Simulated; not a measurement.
**LaSb: the effect of functional**

LaSb:

```
La Sb
1.0
     0.00000    3.22322    3.22322
     3.22322    0.00000    3.22322
     3.22322    3.22322    0.00000
La Sb
1 1
Direct
  0.00000 0.00000 0.00000
  0.50000 0.50000 0.50000
```

The cell isn't the ideal one: volume scaled by 0.98.

Alike in all runs:

```yaml
Program: an electronic-structure code
Task: single point
Potentials_or_basis: all-electron LAPW, scalar-relativistic
Cutoff: 165 eV (chosen from the basis error)
Basis_error_allowed: 0.001 eV/atom
k_mesh: 7 × 7 × 7
Occupations: fermi-dirac, width 0.05 eV
Spin: no spin polarisation
```

```csv
functional,pressure (GPa)
LDA,-1.2
PBEsol,?
r2SCAN,3.3
```

Problem. What does the run with functional PBEsol give?

Solution. Pressure 0.2 GPa.

Run times: 3 timed runs behind this (inputs of 2 atoms) took 8.3 to 14 s of wall time each, on 2 threads of AMD EPYC 7571. The hosts were shared with other jobs. The program was a development build.
